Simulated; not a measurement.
A first try at a comparison of functionals at one structure of HfO2, space group P4_2/nmc, using the program's Python interface.

`run_xc.py`:
```python
# -*- coding: utf-8 -*-
from dataclasses import dataclass

import dft as az
import pandas as pd


@dataclass
class RunConfig:
    occupations: str = "fixed"


settings = RunConfig()

lattice = az.Lattice.of(
    (3.558019, 0.0, 0.0),
    (0.0, 3.558019, 0.0),
    (0.0, 0.0, 5.171861),
)
sites = [
    ("Hf", (0.5, 0.5, 0.5)),
    ("Hf", (0.0, 0.0, 0.0)),
    ("O", (0.0, 0.5, 0.697208)),
    ("O", (0.5, 0.0, 0.802792)),
    ("O", (0.5, 0.0, 0.302792)),
    ("O", (0.0, 0.5, 0.197208)),
]
system = az.Crystal(lattice=lattice)
for symbol, position in sites:
    system = system.atom(symbol, position)

setup = (
    system.calculation()
    .occupations(settings.occupations)
    .basis(18 * az.Ha)
    .pseudopotentials("paw")
    .stress()
)

rows = []
for value in ["lda", "revpbe", "blyp"]:
    r = setup.functional(value).run().report
    rows.append((value, r["free_energy_ev"] / len(r["lattice"]["sites"]), r["n_iterations"], sum(r["stress_gpa"][i][i] for i in range(3)) / 3, r["n_kpoints"]))

table = pd.DataFrame(rows, columns=["functional", "F/atom (eV)", "iterations", "P (GPa)", "k-points"])
print(table.round(5).to_string(index=False))
```

Running `python run_xc.py` prints:
```text
Traceback (most recent call last):
  File "run_xc.py", line 42, in <module>
    r = setup.functional(value).run().report
        ~~~~~~~~~~~~~~~~~~~~~~~~~~~^^
  ...
dft.errors.InputError: no k-points: add .kpoints(mesh), or .kpoints with spacing=, density= or length=, or points= for k-points listed one by one  [kpoints.mp_grid]
```
(Library frames cut from the traceback.)

Why does it end like this?

The fault: the k-points aren't stated. The correction:

```diff
--- before
+++ after
@@ -9,2 +9,3 @@
 class RunConfig:
+    mesh: tuple[int, ...] = (6, 6, 4)
     occupations: str = "fixed"
@@ -33,2 +34,3 @@
     system.calculation()
+    .kpoints(*settings.mesh)
     .occupations(settings.occupations)
```

After the fix:

Running `python run_xc.py` prints:
```text
functional  F/atom (eV)  iterations  P (GPa)  k-points
       lda  -5531.01847           7 -4.81236        30
    revpbe  -5624.23827           8 13.78579        30
      blyp  -5629.77726           8 16.78337        30
```

Notes:
- Spin is left out of this run.
- This is a high-temperature or high-pressure form, not the ambient phase.
- Pressure is positive in compression.
- Spin-orbit coupling, which matters for elements this heavy, is left out.
- This cell is a computed structure, which may not be the phase found in nature.
- Total energies of different functionals can't be compared; pressures, moments and gaps at this one structure can.
- It ran for 22 s on 1 thread of Arm Neoverse V1, on a shared host, peak memory 0.5 GiB.
